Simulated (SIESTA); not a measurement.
## LiBr under changes of volume

One of the cells (21.228 Å³/atom); the others are scaled copies at fixed shape and fractional positions:

```
Br Li
1.0
     0.00000    2.76887    2.76887
     2.76887    0.00000    2.76887
     2.76887    2.76887    0.00000
Br Li
1 1
Direct
  0.50000 0.50000 0.50000
  0.00000 0.00000 0.00000
```

| Property | Result |
| --- | --- |
| Program | SIESTA 5.4.2 |
| Functional | PBE |
| Potentials or basis | PseudoDojo 0.4 standard (PBE files) |
| Basis | DZP (energy shift 0.003 Ry; two zetas on semicore shells) |
| Grid cutoff | 800 Ry |
| Energy shift | 0.003 Ry |
| k mesh | 8 × 8 × 8 |
| Occupations | fermi-dirac, width 0.05 eV |
| Spin | no spin polarisation |

```csv
volume (Å³/atom),energy over the lowest point (meV/atom),pressure (GPa),gap on the mesh (eV)
19.563,10.51,2.4,5.46
19.979,?,?,?
20.395,2.05,1.0,5.23
21.228,0.00,-0.1,5.01
21.644,0.93,-0.6,4.92
22.060,3.07,-1.0,4.82
```

Question: What does the run at 19.979 Å³/atom give?

Answer: Energy over the lowest point 5.36 meV/atom; pressure 1.6 GPa; gap on the mesh 5.34 eV.

Worked out: A Birch-Murnaghan fit of order 3 (a polynomial in V^(-2/3)) to the other rows has its minimum at 21.12 Å³/atom with B0 = V·E''(V) = 26 GPa and B' = 4.4. It gives 5.40 meV/atom at 19.979 Å³/atom, against the run's 5.36, and -dE/dV = 1.6 GPa, against 1.6. A straight line through the other rows of the gap, of slope -5.33 eV per unit of ln V (its deformation potential), gives 5.34 eV, against the run's 5.34.

Energies are extrapolated to zero smearing.

Caveats: the basis of atomic orbitals isn't converged, which shifts pressures, moduli and gaps.

A mesh can miss the band edges. Spin-orbit coupling on Br is left out.

Cost: 6 timed runs behind this (PBE single point; inputs of 2 atoms) took 29 to 43 s of wall time each (median 33 s), on one thread of Intel Xeon Platinum 8259CL (Skylake/Cascade Lake). Launch command of the longest: `siesta LiBr.fdf > LiBr.out 2>&1`. The hosts were shared with other jobs.
